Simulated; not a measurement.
**Settings and field gradients in SiO2**

Cell: a Materials Project structure (computed, not necessarily an observed phase).

```cif
data_SiO2
_symmetry_space_group_name_H-M 'R-3:H'
_symmetry_Int_Tables_number 148
_cell_length_a 12.4918
_cell_length_b 12.4918
_cell_length_c 7.1126
_cell_angle_alpha 90.000
_cell_angle_beta 90.000
_cell_angle_gamma 120.000
loop_
_atom_site_label
_atom_site_type_symbol
_atom_site_symmetry_multiplicity
_atom_site_Wyckoff_symbol
_atom_site_fract_x
_atom_site_fract_y
_atom_site_fract_z
Si Si 18 f 0.5853 0.6860 0.6290
O7 O 18 f 0.9604 0.6065 0.5766
O8 O 18 f 0.4386 0.1995 0.3956
```

One atom of each set is listed; the run and its k-mesh use a cell of 18 atoms with edges of 7.59, 7.59, 7.59 Å.

Reference run. Method: Kohn–Sham DFT, PBE, plane waves and PAW, scalar-relativistic, 420 eV cutoff, Γ-centred 4×4×4 k-points, Fermi–Dirac smearing 0.02 eV.

It gives V_zz (10²¹ V/m²) O7 9.44 (η 0.14), Si -0.81 (η 0.27), among others. Each of these runs changes the input as listed (caps on SCF iterations aside):

A. scf.eigensolver.kind: not typed → davidson; basis.precision: not typed → f64; kpoints.mp_grid.grid: [4, 4, 4] → [5, 5, 5]; scf.mixing.preconditioner: not typed → resta
B. hamiltonian.xc: pbe → pbesol; scf.mixing.algorithm: not typed → broyden; scf.mixing.beta: not typed → 0.5

Q: Which of these changes matter for the gradients?

A: 

```tsv
run	O7 V_zz (η)	Si V_zz (η)	largest change of a gradient tensor, all atoms	note
A	9.44 (0.14)	-0.81 (0.27)	0.00	converged
B	9.30 (0.14)	-0.79 (0.27)	0.14	converged; another functional
```

Run B moves them most, on O7 (V_zz from 9.44 to 9.30).

In run B the shift comes from hamiltonian.xc: the other keys steer the path to self-consistency or leave the density as it is.

On the reference run: The largest force is 0.3 eV/Å, so the atoms aren't at the calculated equilibrium and relaxing them would move these values.

Run times: 3 timed runs behind this (inputs of 18 atoms) took 13 to 27 s of wall time each, on one thread of Intel Xeon 6975P-C (Granite Rapids). Launch command: `dft run input.yaml --threads 1 --pin off --max-ram 2560MiB --backend cpu --events-out ev --progress --plain --runs-dir out`. The hosts were shared with other jobs. The program was a development build.
